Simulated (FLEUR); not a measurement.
**CrB2 in FLEUR: the effect of Hubbard term**

CrB2:

```
CELL_PARAMETERS angstrom
2.97000 0.00000 0.00000
-1.48500 2.57210 0.00000
0.00000 0.00000 3.07000
ATOMIC_POSITIONS crystal
Cr 0.00000 0.00000 0.00000
B 0.66667 0.33333 0.50000
B 0.33333 0.66667 0.50000
```

Alike in all runs:

| Property | Result |
| --- | --- |
| Program | FLEUR MaX-R8.1 (later development tree) |
| Task | single point |
| Functional | PBEsol |
| Potentials or basis | all-electron |
| Basis | FLAPW |
| Kmax | 4.83 1/bohr |
| k mesh | 8 × 8 × 7 |
| Occupations | fermi-dirac, width 0.05 eV |
| Spin | collinear spin, ferromagnetic start |
| Starting moments | [3.001, 0.0, 0.0] μB |
| Gmax | 15 1/bohr |
| Muffin-tin radii | Cr 2.5, B 1.49 bohr |
| lmax | Cr 10, B 8 |
| lnonsphr | Cr 10, B 8 |
| Local orbitals a species | Cr 4, B 3 |
| Max iterations | 100 |

```tsv
Hubbard term	moment (μB)
Cr d U = 0.0 eV	1.07
Cr d U = 2 eV	?
Cr d U = 3 eV	2.31
Cr d U = 4 eV	2.47
Cr d U = 5 eV	2.66
Cr d U = 6 eV	2.76
```

Q: What does the run with Hubbard term Cr d U = 2 eV give?

A: Moment 2.08 μB.

Worked out: A parabola through the other rows of the moment, of slope 0.359 μB per eV there, gives 1.95 μB, against the run's 2.08.

Caveats: a cell with one magnetic atom can't hold antiferromagnetic order, which such compounds often take; the U is typed as a test and isn't derived for this compound.

Runs at the PBE level aren't shown here.

Run times: 6 timed runs behind this (PBEsol+U single point; inputs of 3 atoms) took 99 s to 2.5 min of wall time each (median 1.8 min), on one thread of Arm Neoverse V1. Launch command: `inpgen -f crystal.txt -profile fastHighL; fleur_MPI`. The hosts were shared with other jobs.
